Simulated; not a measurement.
A plane-wave DFT run (scalar-relativistic PAW potentials unless the input names others): input and command.

```yaml
crystal:
  lattice:
    - [3.6181794164, -0.0333763427, -0.0048790812]
    - [-1.8379944689, 3.1218384767, 0.0218656027]
    - [-0.0080764259, 0.0371308858, 6.0057055814]
  atoms:
    - { symbol: Hf, position: [0.0179906747, -0.0316165003, -0.0024989325] }
    - { symbol: S, position: [0.6594200271, 0.3441860219, 0.7425988766] }
    - { symbol: S, position: [0.3225892982, 0.6874304784, 0.2599000558] }
basis:
  ecutwfc: 420
kpoints:
  mp_grid: { grid: [12, 12, 4] }
hamiltonian:
  xc: pbesol
scf:
  occupations: { method: methfessel_paxton, width: 0.025 }
output:
  forces: true
  eigenvalues: true
  stress: true
```

```bash
dft run input.yaml --threads 1 --pin off --max-ram 2560MiB --backend cpu --events-out ev --progress --plain --runs-dir out
```

Abridged log:
```
Basis set: ecut = 420 eV, 1305 PW (Γ), exchange–correlation on 50×50×90 points (8 copies of the dense FFT grid, shifted against one another)
Bands: 23, of which v1, the nominal top of the filled ones, is band 19 counted from 1 (18 counted from 0)
Symmetry: 1 space group operations
k-points: 292 of 576 (time reversal used)
SCF iter   1: F=—  HF=-17372.367518 eV  |F-HF|=—  |Δ(HF+E_count)|=         —  Δρ=6.09e-3  dr2=5.31e-2  ethr=1.77e-3  ⟨swp⟩=5.9  Hψ=28431  notcnv=0
SCF iter   2: F=—  HF=-17372.357457 eV  |F-HF|=—  |Δ(HF+E_count)|=   1.01e-2  S|Δr|=    0.00e0  Δρ=1.70e-3  dr2=2.02e-3  ethr=1.40e-4  ⟨swp⟩=2.1  Hψ=10538  notcnv=0
SCF iter   3: F=—  HF=-17372.357258 eV  |F-HF|=—  |Δ(HF+E_count)|=   1.98e-4  S|Δr|=    0.00e0  Δρ=8.26e-4  dr2=4.66e-4  ethr=5.31e-6  ⟨swp⟩=2.4  Hψ=12299  notcnv=0
SCF iter   4: F=—  HF=-17372.357261 eV  |F-HF|=—  |Δ(HF+E_count)|=   2.87e-6  S|Δr|=    0.00e0  Δρ=3.97e-4  dr2=1.48e-4  ethr=1.23e-6  ⟨swp⟩=2.2  Hψ=11772  notcnv=0
SCF iter   5: F=—  HF=-17372.357273 eV  |F-HF|=—  |Δ(HF+E_count)|=   1.19e-5  S|Δr|=    0.00e0  Δρ=1.05e-4  dr2=7.27e-6  ethr=3.90e-7  ⟨swp⟩=2.0  Hψ=11076  notcnv=0
SCF iter   6: F=—  HF=-17372.357271 eV  |F-HF|=—  |Δ(HF+E_count)|=   2.36e-6  S|Δr|=    0.00e0  Δρ=4.27e-5  dr2=1.32e-6  ethr=1.91e-8  ⟨swp⟩=2.0  Hψ=12264  notcnv=0
SCF iter   7: F=-17372.357271 eV  HF=-17372.357271 eV  |F-HF|=8.46e-8  |Δ(HF+E_count)|=   2.69e-7  S|Δr|=    0.00e0  Δρ=7.88e-6  dr2=7.20e-8  ethr=2.63e-10  ⟨swp⟩=3.2  Hψ=31055  notcnv=0
SCF 1 converged in 7 iterations: F = -17372.357271 eV  dr2 = 7.20e-8
SCF converged after 7 iterations
Stability not checked: this state was not tested for a lower state beside it, because cold or Methfessel-Paxton smearing, or corrected tetrahedra, fill the levels in a way that the test cannot read (fill_not_monotonic; see scf.lower_state_search)
Free energy (F): -17372.357271 eV
Harris-Foulkes:  -17372.357271 eV  (|F-HF|=8.46e-8)
Internal energy: -17372.357271 eV  (E = F + TS)
E sigma→0 (E₀):  -17372.357271 eV
Fermi energy:    9.311604 eV
Step filling:    the computed levels leave a gap of 0.9847 eV = 39.4 smearing widths at the electron count; against every level under it full and every level over it empty, smearing changes F+E_penalty+E_count by +9.06e-171 meV and its σ→0 estimate by -1.75e-168 meV
--- Forces (eV/Å), atoms counted from 1 ---
  atom   1  Hf    -0.63388443     0.40441208     0.14635446
  atom   2  S      0.10871477    -0.04321115     0.85958562
  atom   3  S      0.52517648    -0.36120690    -1.00587381
--- Stress (GPa, compression-positive) ---
       -3.903528       0.676616       1.601946
        0.676616      -3.173277      -1.261567
        1.601946      -1.261567      -6.565442
  P = ⅓ Tr σ = -4.5474 GPa (-45.474 kbar)
```

Apart from outputs and empty bands, the input differs from a reference run on usual settings in scf.occupations.method: "gaussian" → "methfessel_paxton"; scf.occupations.width: 0.05 → 0.025. The reference, at the same geometry (not necessarily relaxed), gave pressure -4.55 GPa, largest force 1.191 eV/Å, gap on the mesh 0.98 eV. This run converged in 7 SCF iterations (reference: 7) with an energy at zero smearing within 0.01 meV/atom of the reference's, pressure -4.55 GPa, largest force 1.191 eV/Å, gap on the mesh 0.98 eV.

Time: 12 s on 1 thread of AMD EPYC 9R45 96-Core Processor (Zen 5), with other jobs on the host, peak memory 0.73 GiB.